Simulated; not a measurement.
MnNiO3: computed properties

Theory: DFT r2SCAN, scalar-relativistic, plane waves, PAW.

Cutoff 500 eV; k points 6×6×6 on the computed 10-atom cell (Γ-centred); Gaussian smearing, width 0.02 eV; collinear spin from starting moments 2.67 2.67 -1.72 -1.72 0 0 0 0 0 0 μB.

The structure is relaxed at this level of theory with its symmetry kept. Whether it is the stable form of this composition wasn't checked.

```
CELL_PARAMETERS angstrom
2.44024 1.40888 4.50594
-2.44024 1.40888 4.50594
0.00000 -2.81775 4.50594
ATOMIC_POSITIONS crystal
Mn 0.15559 0.15559 0.15559
Mn 0.84441 0.84441 0.84441
Ni 0.35500 0.35500 0.35500
Ni 0.64500 0.64500 0.64500
O 0.22812 0.94751 0.55981
O 0.55981 0.22812 0.94751
O 0.94751 0.55981 0.22812
O 0.77188 0.05249 0.44019
O 0.05249 0.44019 0.77188
O 0.44019 0.77188 0.05249
```

```
Space group                                                                                                                                                                                                                         : R-3 (No. 148)
Volume per atom                                                                                                                                                                                                                     : 9.29 Å³
Formation energy from the elements' standard states (uncorrected)                                                                                                                                                                   : -1.768 eV/atom
Generalised Kohn–Sham band gap                                                                                                                                                                                                      : 1.74 eV, indirect from Γ to (-0.042, 0.375, 0.422) (the valley at (-0.490, 0.000, -0.510) lies within 0.03 eV, so the order isn't resolved)
Löwdin character of the top 1 eV of the valence band                                                                                                                                                                                : Ni 3d 60 %, O 2p 30 %, Mn 3d 8 %
Löwdin character of the lowest 1 eV of the conduction band                                                                                                                                                                          : Mn 3d 65 %, O 2p 21 %, Ni 3d 10 %
Electron masses at the edge by Cartesian direction of the computed cell, whose vectors are (2.440, 1.409, 4.506), (-2.440, 1.409, 4.506), (0.000, -2.818, 4.506) Å (m_e; degenerate bands sorted by energy; no spin-orbit coupling) : x: 2.6; y: 3.8; z: 1.8
Hole masses at the edge by Cartesian direction of the computed cell, whose vectors are (2.440, 1.409, 4.506), (-2.440, 1.409, 4.506), (0.000, -2.818, 4.506) Å (m_e; degenerate bands sorted by energy; no spin-orbit coupling)     : x: 4.0; y: 4.0; z: 2.2
Bader charges (e)                                                                                                                                                                                                                   : Mn (2 in the cell) 1.96, Ni (2 in the cell) 1.35, O (6 in the cell) -1.10
Total moment                                                                                                                                                                                                                        : 2.00 μB per cell
Site moments (μB; atoms counted from 1 over the whole cell)                                                                                                                                                                         : Mn (atom 1) 2.42, Mn (atom 2) 2.42, Ni (atom 3) -1.56, Ni (atom 4) -1.56, O (atom 5) -0.06, O (atom 6) -0.06, O (atom 7) -0.06, O (atom 8) -0.06, O (atom 9) -0.06, O (atom 10) -0.06
```

The state reached may not be the lowest one.

Only this magnetic start was tried.

Cost: 3 runs of about 9.8 core-minutes in all, on Intel Xeon Processor @ 2.70GHz (shared hosts).